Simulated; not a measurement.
Set up this calculation, as the native input.

| Quantity | Value |
| --- | --- |
| Task | single point |
| Functional | PBE |
| Potentials or basis | all-electron LAPW, scalar-relativistic |
| Cutoff | 201 eV (chosen from the basis error) |
| Basis error allowed | 0.001 eV/atom |
| k mesh | 8 × 8 × 8 |
| Occupations | fermi-dirac, width 0.05 eV |
| Spin | no spin polarisation |

Crystal: YSe.

```
Y Se
1.0
     0.00000    2.85150    2.85150
     2.85150    0.00000    2.85150
     2.85150    2.85150    0.00000
Y Se
1 1
Direct
  0.50000 0.50000 0.50000
  0.00000 0.00000 0.00000
```

One way to write it, as run:

input.yaml

```yaml
crystal:
  lattice:
    - [0.0, 2.8515, 2.8515]
    - [2.8515, 0.0, 2.8515]
    - [2.8515, 2.8515, 0.0]
  atoms:
    - { symbol: "Y", position: [0.5, 0.5, 0.5] }
    - { symbol: Se, position: [0.0, 0.0, 0.0] }
kpoints:
  mp_grid: { grid: [8, 8, 8] }
scf:
  occupations: { method: fermi_dirac, width: 0.05 }
hamiltonian:
  xc: pbe
  pseudopotentials: { kind: all_electron, lapw: { basis_error: 0.001 } }
output:
  forces: true
  stress: true
  eigenvalues: true
  populations: true
```

Potentials or basis: all-electron LAPW, scalar-relativistic.

Run with:

```console
$ dft run input.yaml --threads 1 --pin off --max-ram 2560MiB --backend cpu --events-out ev --progress --plain --runs-dir out
```

Results of the run:

```yaml
Pressure: 3.1 GPa
Band_gap_on_the_k_mesh: none (metal or under the smearing width)
Loewdin_charges: Y +0.29; Se -0.22 e
```

It took 6.5 s on 1 thread of Intel(R) Xeon(R) Platinum 8488C (Sapphire Rapids) (shared host), peak memory 0.33 GiB.
